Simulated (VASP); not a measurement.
SrN2: single point with r2SCAN

SrN2:

```
CELL_PARAMETERS angstrom
-1.88427 1.88427 3.11988
1.88427 -1.88427 3.11988
1.88427 1.88427 -3.11988
ATOMIC_POSITIONS crystal
Sr 0.00000 0.00000 0.00000
N 0.40044 0.40044 0.00000
N 0.59956 0.59956 0.00000
```

| Quantity | Value |
| --- | --- |
| Program | VASP 6.6.1 |
| Task | single point |
| Functional | r2SCAN |
| Potentials or basis | VASP PAW PBE potentials, release 64 (Sr_sv, N) |
| Cutoff | 520 eV |
| k mesh | 16 × 16 × 16 |
| Occupations | gaussian, width 0.1 eV |
| Spin | no spin polarisation |
| Dipole correction | no |
| Further INCAR settings | ALGO = Normal; EDIFF = 1e-07; NBANDS = 17 |

* Pressure: 3.0 GPa
* Largest force: 0.381 eV/Å
* Band gap on the k mesh: none (metal or under the smearing width)

Forces in eV/Å, atoms in the order of the input:
```
Sr   0.000  0.000  0.000
N    0.000  0.000 -0.381
N    0.000  0.000  0.381
```

Stress tensor (GPa, compression positive):
```
2.30 0.00 0.00
0.00 2.30 0.00
0.00 0.00 4.27
```

Levels at points of the mesh, in eV from the Fermi level:
```csv
k point,band 8,band 9,band 10,band 11,band 12,band 13
"(0.00, 0.00, 0.00)",-6.60,-6.60,-1.06,-1.06,2.34,2.97
"(0.50, 0.00, 0.00)",-7.43,-6.19,-0.07,0.60,3.96,5.12
"(0.50, 0.50, 0.00)",-6.95,-6.65,-2.78,1.02,5.62,7.11
"(0.50, 0.50, 0.50)",-6.84,-6.35,0.75,1.34,1.34,4.57
```

Run time: 16 min on 1 thread of Intel(R) Xeon(R) Platinum 8375C CPU @ 2.90GHz (Ice Lake), on a shared host, peak memory 0.37 GiB.

Caveat: the standard files for N, O and F lose accuracy on very short bonds; the PAW data sets were made with another functional, which shifts forces and pressure a little.
